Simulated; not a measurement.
## MgCl2: energy along a strain

MgCl2, P-3m1, a = 3.641 Å, c = 5.927 Å (as given, not relaxed at this level: -0.2 GPa, forces to 0.07 eV/Å). This isn't the usual stable structure of the compound. The program: PBE+D3(BJ), PAW, 420 eV, Γ-centred 9×9×4 mesh on 3 atoms, Gaussian smearing 0.05 eV; no spin polarisation. Cell vectors (Å): 3.641 0.000 0.000; -1.821 3.153 0.000; 0.000 0.000 5.927. The cell is strained by x per cent times the pattern (1 0 0 0 0 0) in the order xx yy zz yz xz xy (engineering shears), with fractional coordinates held. y is the free energy over the start, V0 = 22.682 Å³/atom.

| x (%) | y (meV/atom) |
| --- | --- |
| -4.00 | 8.72 |
| -3.00 | 4.45 |
| -2.00 | 1.64 |
| -1.00 | 0.19 |
| 0.00 | 0.00 |
| 1.00 | 0.98 |
| 2.00 | 3.04 |
| 3.00 | 6.11 |
| 3.50 | 8.00 |
| 4.00 | ? |

Problem. Fit y = c1 x + c2 x² + c3 x³ to the other rows, get the stiffness along the pattern, and predict the missing energy.

Solution. Least squares on the rows shown. y = 0.4114 x + 0.5874 x² − 0.01502 x³. The clamped-ion stiffness p·C·p = 2 × 5.874 eV × 160.2 / 22.682 Å³ = 83 GPa, which is C11 in these axes (second derivative at the start, which stands under stress). At x = 4.00 the fit asked for gives 10.08 meV/atom. The run gave 10.11 meV/atom, so the fit is 0.03 meV/atom too low, a small miss on the scale of the series.

Run times: 10 of the runs behind this (PBE+D3(BJ) single point; inputs of 3 atoms) took 1.9 to 4.8 s of wall time each (median 4 s), on one thread (processor not recorded). The program was a development build.
